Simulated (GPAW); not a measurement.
A run of GPAW 26.7.0 is set up as follows.

run.py

```python
import numpy as np
from ase import Atoms
from ase.dft.bandgap import bandgap
from ase.io import write
from gpaw import GPAW, PW, setup_paths
from gpaw.response.df import DielectricFunction

setup_paths.insert(0, '.')

atoms = Atoms(['Sn', 'S', 'S'],
              cell=[[3.639, 0.0, 0.0],
                    [-1.8195, 3.1514664444, 0.0],
                    [0.0, 0.0, 5.868]],
              scaled_positions=[[0.0, 0.0, 0.0],
                                [0.6666666667, 0.3333333333, 0.75],
                                [0.3333333333, 0.6666666667, 0.25]],
              pbc=True)

calc = GPAW(mode=PW(400),
            xc='AM05',
            kpts={'size': (7, 7, 4), 'gamma': True},
            occupations={'name': 'fermi-dirac', 'width': 0.001},
            nbands=24,
            convergence={'density': 1e-06},
            maxiter=150,
            txt='gpaw.txt')
atoms.calc = calc
energy = atoms.get_potential_energy()
calc.write('gs.gpw')
write('result.traj', atoms)
print(f'Energy: {energy:.6f} eV')
print('Fermi level:', round(calc.get_fermi_level(), 4), 'eV')
print(f'Gap: {bandgap(calc)[0]:.4f} eV, direct: {bandgap(calc, direct=True)[0]:.4f} eV')

for size in [(13, 13, 7)]:
    name = 'x'.join(str(n) for n in size)
    dense = calc.fixed_density(kpts={'size': size, 'gamma': True},
                               nbands=49, convergence={'bands': 43, 'eigenstates': 1e-7},
                               update_fermi_level=True, txt=f'dense-{name}.txt')
    dense.write(f'{name}.gpw', mode='all')
    df = DielectricFunction(f'{name}.gpw', frequencies=np.array([0.0]), hilbert=False, eta=0.001,
                            ecut=80, nbands=43, intraband=False, txt=f'df-{name}.txt')
    for xc in ['RPA']:
        for direction in ['x', 'y', 'z', [0, 1, 1], [1, 0, 1], [1, 1, 0]]:
            e0, e = df.get_macroscopic_dielectric_constant(xc=xc, direction=direction)
            print(f'{name} {xc} {direction}: {e0:.4f} without, {e:.4f} with local fields')
```

Potentials or basis: PAW data sets generated in the run's folder for this functional, pw.

The run is started by

```sh
$ gpaw-setup -f AM05 S Sn
$ OMP_NUM_THREADS=1 python run.py
```

Task: Estimate the electronic dielectric tensor (diagonal).

Result: 8.02, 8.02, 5.89.

Task: What does it give for the band gap on the k mesh?

Result: 1.41 eV, indirect (least direct gap 1.89 eV).

Electronic dielectric tensor:
```
8.02 0.00 0.00
0.00 8.02 0.00
0.00 0.00 5.89
```

Caveat: the long-wavelength limit can be off by a per cent or two; spin-orbit coupling is left out, which moves the levels of the heavy elements; an odd mesh through Γ misses points on the zone boundary, where band edges often lie.

Run time: the GPAW run behind this (3 atoms in its input) took 7.2 min on one thread of Intel Xeon at 2.5 GHz (Skylake/Cascade Lake). The host was shared, so the time is rough.
